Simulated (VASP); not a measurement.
HfH3:

```
Hf H
1.0
     0.00693    3.00422   -0.04142
     1.56932    1.54673   -3.15970
    -4.43864    1.53288   -3.03116
Hf H
2 6
Direct
  0.01002 0.48884 0.49964
  0.00367 0.00211 0.99377
  0.73987 0.13462 0.38271
  0.75636 0.62883 0.87196
  0.25016 0.38075 0.12391
  0.24443 0.87341 0.62479
  0.50436 0.74406 0.25087
  0.49113 0.24738 0.75236
```

The cell comes from a database or a generator and needn't be the stable form of this composition.

The cell isn't the ideal one: all atoms moved at random, sigma 0.02 Å a component, cell strained at random, sigma 0.03.

```yaml
Program: VASP 6.6.1
Task: relaxation of cell and atoms
Functional: PBEsol
Potentials_or_basis: VASP PAW PBE potentials, release 64 (Hf_pv, H)
Cutoff: 600 eV
k_mesh: 10 × 8 × 5
Occupations: gaussian, width 0.05 eV
Spin: no spin polarisation
```

At the start: pressure -1.7 GPa; volume 7.01 Å³/atom.

Problem. Where does the relaxation end?

Solution. Over 10 steps the energy falls by 20.5 meV/atom and the volume is 6.79 Å³/atom (-3.1 %); space group I4/mmm (No. 139, to 0.05 Å).

The path:
```csv
step,energy change (eV),largest force (eV/Å),pressure (GPa),volume (Å³)
1,0.0000,0.6029,-1.70,56.04
2,-0.0964,0.2389,-1.36,55.43
3,-0.1327,0.4754,-0.55,54.80
4,-0.1574,0.0888,-0.18,54.43
5,-0.1592,0.1042,0.37,54.31
6,-0.1591,0.0859,0.02,54.32
7,-0.1619,0.0459,0.06,54.30
8,-0.1634,0.0256,0.10,54.28
9,-0.1635,0.0438,0.12,54.27
10,-0.1640,0.0149,0.03,54.33
```

Final structure:
```yaml
crystal:
  lattice:
    - [0.00014, 3.04050, 0.00487]
    - [1.51904, 1.51748, -2.93161]
    - [-4.56464, 1.51747, -2.94322]
  atoms:
    - { symbol: Hf, position: [0.00019, 0.49971, 0.49979] }
    - { symbol: Hf, position: [0.00034, 0.00064, 0.99986] }
    - { symbol: H, position: [0.75100, 0.12314, 0.37559] }
    - { symbol: H, position: [0.75101, 0.62406, 0.87495] }
    - { symbol: H, position: [0.24925, 0.37721, 0.12466] }
    - { symbol: H, position: [0.24852, 0.87601, 0.62485] }
    - { symbol: H, position: [0.50050, 0.74979, 0.24973] }
    - { symbol: H, position: [0.49918, 0.24945, 0.75057] }
```

Caveat: the PAW data sets were made with another functional, which shifts forces and pressure a little.

Time and hardware: the PBEsol cell relaxation behind this (8 atoms in its input) needed 20 min of wall time on one MPI rank of AMD EPYC 9R45 (Zen 5). Launch command: `mpirun -np 1 vasp_std > vasp.out`. The host was shared, so the time is rough.
